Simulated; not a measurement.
GaSe under changes of volume

One of the cells (26.845 Å³/atom); the others are scaled copies at fixed shape and fractional positions:

```
Se Ga
1.0
     1.88709    1.08951    8.70470
    -1.88709    1.08951    8.70470
     0.00000   -2.17902    8.70470
Se Ga
2 2
Direct
  0.57597 0.57597 0.57597
  0.75767 0.75767 0.75767
  0.95354 0.95354 0.95354
  0.04681 0.04681 0.04681
```

Measurements of this composition are mostly on another form, of space group No. 187.

| Property | Result |
| --- | --- |
| Program | unnamed code |
| Functional | PBE |
| Potentials or basis | built-in PAW |
| Cutoff | 420 eV (not typed: the program's choice for these potentials) |
| k mesh | 8 × 8 × 8 |
| Occupations | fermi-dirac, width 0.05 eV |
| Spin | no spin polarisation |

```tsv
volume (Å³/atom)	energy over the lowest point (meV/atom)	pressure (GPa)	gap on the mesh (eV)	largest force (eV/Å)
25.235	43.48	5.9	1.62	0.817
25.772	?	?	?	?
26.308	13.91	3.1	1.43	0.445
26.845	5.64	1.9	1.34	0.279
27.382	1.13	0.8	1.26	0.125
27.919	0.00	-0.1	1.18	0.026
28.456	1.90	-1.0	1.11	0.157
```

Question: What does the run at 25.772 Å³/atom give?

Answer: Energy over the lowest point 26.36 meV/atom; pressure 4.4 GPa; gap on the mesh 1.52 eV; largest force 0.624 eV/Å.

Worked out: A Birch-Murnaghan fit of order 3 (a polynomial in V^(-2/3)) to the other rows has its minimum at 27.84 Å³/atom with B0 = V·E''(V) = 48 GPa and B' = 4.6 at fixed shape and positions, which overstates the stiffness. It gives 26.35 meV/atom at 25.772 Å³/atom, against the run's 26.36, and -dE/dV = 4.4 GPa, against 4.4. A straight line through the other rows of the gap, of slope -4.26 eV per unit of ln V (its deformation potential), gives 1.52 eV, against the run's 1.52.

Energies are extrapolated to zero smearing.

A mesh can miss the band edges. Spin-orbit coupling on Ga, Se is left out.

Cost: 7 timed runs behind this (PBE single point; inputs of 4 atoms) took 9 to 11 s of wall time each (median 9.8 s), on 2 threads of Intel Xeon at 2.7 GHz. Launch command: `dft run input.yaml --threads 2 --pin off --max-ram 5120MiB --backend cpu --events-out ev --progress --plain --runs-dir out`. The hosts were shared, and the program was a development build.
